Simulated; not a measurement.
Method: DFT PBE, scalar-relativistic, plane waves, PAW, and for the lanthanide a 4f-in-core norm-conserving potential. Cutoff 660 eV, Γ-centred meshes of about 0.25 Å⁻¹ or finer for metals and 0.3 Å⁻¹ for insulators (2π included), Gaussian smearing. No spin polarisation. Cell and atoms relax within the symmetry of the start, first on a coarse mesh.

One candidate of a structure search for PrSb was built on the sites of a database cell of LuSi (Cmcm), with a guessed size:

```
CELL_PARAMETERS angstrom
2.40192 -5.93208 0.00000
2.40192 5.93208 0.00000
0.00000 0.00000 4.32951
ATOMIC_POSITIONS crystal
Pr 0.85929 0.14071 0.25000
Pr 0.14071 0.85929 0.75000
Sb 0.57840 0.42160 0.25000
Sb 0.42160 0.57840 0.75000
```

Task: What does it relax into?

Result: It goes from Cmcm at 30.8 Å³/atom to Cmcm at 31.6 Å³/atom. Conventional cell: a = 4.294 Å, b = 12.100 Å, c = 4.860 Å. Pr has 5 Sb at 3.18–3.25 Å, 2 Sb at 3.59 Å and 2 Pr at 3.88 Å; Sb has 5 Pr at 3.18–3.25 Å, 2 Pr at 3.59 Å and 2 Sb at 3.65 Å.

```cif
data_structure
_symmetry_space_group_name_H-M 'P 1'
_symmetry_Int_Tables_number 1
_cell_length_a 6.4196
_cell_length_b 6.4196
_cell_length_c 4.8604
_cell_angle_alpha 90.000
_cell_angle_beta 90.000
_cell_angle_gamma 140.924
_cell_volume 126.26
loop_
_atom_site_label
_atom_site_type_symbol
_atom_site_fract_x
_atom_site_fract_y
_atom_site_fract_z
_atom_site_occupancy
Pr1 Pr 0.87498 0.12502 0.25000 1
Pr2 Pr 0.12502 0.87498 0.75000 1
Sb1 Sb 0.61243 0.38756 0.25000 1
Sb2 Sb 0.38756 0.61243 0.75000 1
```

Task: How far does this end lie above the lowest PrSb cell of the search, and what is that cell?

Result: It lies 139 meV/atom above the lowest cell, into which a cell as deposited in COD also relaxes. That cell is of the rock salt type. Space group Fm-3m (No. 225), cubic, a = 6.435 Å. Pr is surrounded by 6 Sb at 3.22 Å; Sb has 6 Pr at 3.22 Å. Counting Sb atoms around Pr (those within 1.25 times the shortest such distance or 1.15 times the sum of covalent radii, 1.27 where that leaves under three; a plus sign parts nearer from farther groups), the guess's end has Pr 5+2 and the lowest cell has Pr 6. The lowest cell has 33.3 Å³/atom and no gap on its mesh; the guess's end has none either.

Spin–orbit coupling, which can matter for Sb, is left out. The guess's end is held by its symmetry and can be a saddle point. Forms with larger cells weren't tried and may lie lower. Some candidate types were left out of the draw beforehand, so a known form may be missing.

The lanthanide is trivalent by construction, without f bands, f moments or other valences.

Time and hardware: 4 of the runs behind this (PBE cell relaxation; inputs of 2 to 4 atoms) took 32 s to 5.3 min of wall time each, on one thread of Arm Neoverse V2. Launch command: `dft run input.yaml --threads 1 --pin off --max-ram 2816MiB --backend cpu --events-out ev --progress --plain --runs-dir out`. The hosts were shared, and the program was a development build.
